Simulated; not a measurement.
## Does relaxation matter for the field gradients of Na₂CaMgP₂O₈?

Start: a COD entry, atoms as given.

Space group P-3m1 (No. 164); a = 5.3090, c = 7.2370 Å, γ = 120.00°.

| site | Wyckoff | site symmetry | x | y | z |
| --- | --- | --- | --- | --- | --- |
| Na | 2d | 3m. | 0.3333 | 0.6667 | 0.7660 |
| Ca | 1b | -3m. | 0.0000 | 0.0000 | 0.5000 |
| Mg | 1a | -3m. | 0.0000 | 0.0000 | 0.0000 |
| P | 2d | 3m. | 0.3333 | 0.6667 | 0.2490 |
| O7 | 2d | 3m. | 0.3333 | 0.6667 | 0.0290 |
| O9 | 6i | .m. | 0.1760 | 0.8240 | 0.3100 |

One atom of each set is listed.

Computed with an electronic-structure code: DFT, PBE, plane waves and PAW, scalar-relativistic, 420 eV cutoff, Γ-centred 5×5×3 k-points, Fermi–Dirac smearing 0.02 eV.

The largest force at the start is 3.9 eV/Å. Relaxing the ions at fixed cell moves them by 0.506 Å at most (atom 1, Na) and 0.330 Å rms.

```json
{"site": "Na", "moved (Å)": "0.506", "first shell before": "1 O at 1.90 Å", "first shell after": "1 O at 2.09 Å", "V_zz before (10²¹ V/m²)": "-2.40", "η before": "0.00"}
{"site": "Ca", "moved (Å)": "0.000", "first shell before": "6 O at 2.12 Å", "first shell after": "6 O at 2.31 Å", "V_zz before (10²¹ V/m²)": "-2.48", "η before": "0.00"}
{"site": "Mg", "moved (Å)": "0.000", "first shell before": "12 O at 2.77–3.07 Å", "first shell after": "6 O at 2.53 Å", "V_zz before (10²¹ V/m²)": "-0.54", "η before": "0.00"}
{"site": "P", "moved (Å)": "0.397", "first shell before": "4 O at 1.51–1.59 Å", "first shell after": "4 O at 1.51–1.57 Å", "V_zz before (10²¹ V/m²)": "1.98", "η before": "0.00"}
{"site": "O7", "moved (Å)": "0.317", "first shell before": "1 P at 1.59 Å, 1 Na at 1.90 Å, angle 180°", "first shell after": "1 P at 1.51 Å, 1 Na at 2.09 Å, angle 180°", "V_zz before (10²¹ V/m²)": "7.53", "η before": "0.00"}
{"site": "O9", "moved (Å)": "0.288", "first shell before": "1 P at 1.51 Å, 1 Ca at 2.12 Å, angle 157°", "first shell after": "1 P at 1.57 Å", "V_zz before (10²¹ V/m²)": "6.61", "η before": "0.17"}
```

(1) What are V_zz and η after the relaxation?

## Answers

(1) 

| site | V_zz after | η after | change of V_zz |
| --- | --- | --- | --- |
| Na | -0.62 | 0.00 | +1.78 |
| Ca | -5.10 | 0.00 | -2.62 |
| Mg | -1.20 | 0.00 | -0.66 |
| P | -2.32 | 0.00 | -4.30 |
| O7 | 7.76 | 0.00 | +0.23 |
| O9 | 7.63 | 0.38 | +1.02 |

The largest change of V_zz is on P, from 1.98 to -2.32. In per cent, |V_zz| changes by -74 on Na, +105 on Ca, +120 on Mg, +3 to +15 on O (all sites that start above 0.5, bar those whose gradient vanishes or changes sign or whose main axis turns by over 40°). Where |V_zz| stays above 0.1, η moves most on O9, from 0.17 to 0.38. V_zz changes sign on P (same axis). Forces this large mark an entry whose positions are poorly determined or wrongly transcribed.

Before: The database positions are far from the calculated equilibrium, so these values describe the entry as written and may be far from the real compound's.
After: The database positions were far from equilibrium, so the relaxed structure may not be the compound's real one.

Of two timed runs behind this (inputs of 14 atoms), the shorter took 17 s of wall time and the longer 60 s, on one thread of Arm Neoverse V1. Launch command: `dft run input.yaml --threads 1 --pin off --max-ram 2560MiB --backend cpu --events-out ev --progress --plain --runs-dir out`. The hosts were shared with other jobs. The program was a development build.
